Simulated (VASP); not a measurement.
A run of VASP 6.6.1 is set up as follows.

Contents of INCAR:

```
AGGAC = 0.0
ALGO = Normal
EDIFF = 1E-7
EDIFFG = -0.005
ENCUT = 600
GGA = BO
IBRION = 2
ISIF = 3
ISMEAR = -1
LASPH = True
LCHARG = False
LREAL = False
LUSE_VDW = True
LWAVE = False
NELM = 100
NSW = 40
PARAM1 = 0.1833333333
PARAM2 = 0.22
PREC = Accurate
SIGMA = 0.05
```

Contents of KPOINTS:

```
k-points
0
Gamma
  5 5 5
```

File POSCAR:

```
KNbO3
1.0
    4.0291827800      0.0000000000      0.0000000000
    0.0000000000      4.0291827800      0.0000000000
    0.0000000000      0.0000000000      4.0291827800
Nb K O
1 1 3
Direct
    0.5000000000      0.5000000000      0.5000000000
    0.0000000000      0.0000000000      0.0000000000
    0.5000000000      0.5000000000      0.0000000000
    0.5000000000      0.0000000000      0.5000000000
    0.0000000000      0.5000000000      0.5000000000
```

Potentials or basis: VASP PAW PBE potentials, release 64 (Nb_sv, K_sv, O).

Command:

```bash
$ cat potpaw_PBE.64/Nb_sv/POTCAR potpaw_PBE.64/K_sv/POTCAR potpaw_PBE.64/O/POTCAR > POTCAR
$ mpirun -np 1 vasp_std > vasp.out
```

(1) Predict the band gap on the k mesh.

(2) Predict the relaxed volume.

Answers

(1) 1.66 eV, indirect (least direct gap 2.21 eV).

(2) 12.92 Å³/atom.

Caveat: the PAW data sets were made with another functional, which shifts forces and pressure a little; an odd mesh through Γ misses points on the zone boundary, where band edges often lie.

Cost: the optB88-vdW cell relaxation behind this (5 atoms in its input) needed 1.8 min on one MPI rank of Intel Xeon Platinum 8488C (Sapphire Rapids). The host was shared with other jobs, which can slow a run.
